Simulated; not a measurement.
# LaBi: further runs on the relaxed cell

One table from this session's results is given with a row withheld; the runs are named, their logs left out.

The COD entry's cell or inner coordinates are ideal or old and differ from later refinements, so a difference from it is no clean test against experiment.

Method: DFT PBE, scalar-relativistic, plane waves, PAW.

1 further run of the same task is left out (set aside as unsound or not needed).

## The system as given

Symmetry: Fm-3m, No. 225, cubic system. Conventional cell: a = 6.661 Å, b = 6.661 Å, c = 6.661 Å, α = 90.00°, β = 90.00°, γ = 90.00°. Around La (site symmetry m-3m) lie 6 Bi at 3.33 Å. Around Bi (site symmetry m-3m) lie 6 La at 3.33 Å.

As a file:

```cif
data_structure
_symmetry_space_group_name_H-M 'P 1'
_symmetry_Int_Tables_number 1
_cell_length_a 4.7098
_cell_length_b 4.7098
_cell_length_c 4.7098
_cell_angle_alpha 60.000
_cell_angle_beta 60.000
_cell_angle_gamma 60.000
_cell_volume 73.88
loop_
_atom_site_label
_atom_site_type_symbol
_atom_site_fract_x
_atom_site_fract_y
_atom_site_fract_z
_atom_site_occupancy
La1 La 0.00000 0.00000 0.00000 1
Bi1 Bi 0.50000 0.50000 0.50000 1
```

This cell was relaxed beforehand with the same method: volume 36.94 Å³/atom, gap on the mesh none (metal).

Set-up of the first run:

input.yaml reads:

```yaml
crystal:
  lattice:
    - [0.0, 3.3303578739, 3.3303578739]
    - [3.3303578739, 0.0, 3.3303578739]
    - [3.3303578739, 3.3303578739, 0.0]
  atoms:
    - { symbol: La, position: [0.0, 0.0, 0.0] }
    - { symbol: Bi, position: [0.5, 0.5, 0.5] }
basis:
  ecutwfc: 420
kpoints:
  mp_grid: { grid: [12, 12, 12] }
  band_path:
    path:
      - [[0.0, 0.0, 0.0], [0.5, 0.0, 0.5], [0.625, 0.25, 0.625]]
      - [[0.375, 0.375, 0.75], [0.0, 0.0, 0.0], [0.5, 0.5, 0.5], [0.5, 0.25, 0.75], [0.5, 0.0, 0.5]]
    npoints: 14
hamiltonian:
  xc: pbe
scf:
  occupations: { method: gaussian, width: 0.1 }
  n_extra_bands: 6
output:
  forces: true
  stress: true
  eigenvalues: true
  populations: true
  dos: { projected: true, de: 0.02, nscf_kmesh: { grid: [18, 18, 18] } }
  bader: true
  write_density: true
  write_potential: true
  elf: true
  volumetric_format: npy
```

The run is started by

```
$ dft run input.yaml --threads 1 --pin off --max-ram 2560MiB --backend cpu --events-out ev --progress --plain --runs-dir out
```

Among the steps run: Electronic structure at the relaxed geometry; Relaxing with PBEsol; Relaxing with LDA; The cell under PBE+D3(BJ).

One of the session's tables, all rows but one given; the rest of the session is left out.

It belongs to the step «Relaxed cells side by side». 

```
functional  a (Å)  b (Å)  c (Å)  volume (Å³/atom)
       PBE  4.710  4.710  4.710             36.94
    PBEsol  4.636  4.636  4.636             35.24
       LDA      ?      ?      ?                 ?
PBE+D3(BJ)  4.648  4.648  4.648             35.50
```

Q: Estimate the row for LDA from the others.

**Answer.** a (Å): 4.598; b (Å): 4.598; c (Å): 4.598; volume (Å³/atom): 34.37. In the column «a (Å)» it is the lowest.

Wall time of the runs with 2 atoms in the input, where recorded: PBE+D3(BJ) cell relaxation, 14 s; LDA cell relaxation, 15 s; PBEsol cell relaxation, 15 s; PBE single point, 26 s; PBE cell relaxation, 33 s; PBE single point with spin-orbit coupling, 33 s. They ran on one thread of Arm Neoverse V1 or Intel Xeon 6975P-C (Granite Rapids). Each time covers all that its run computed. The hosts were shared with other jobs. The program was a development build.
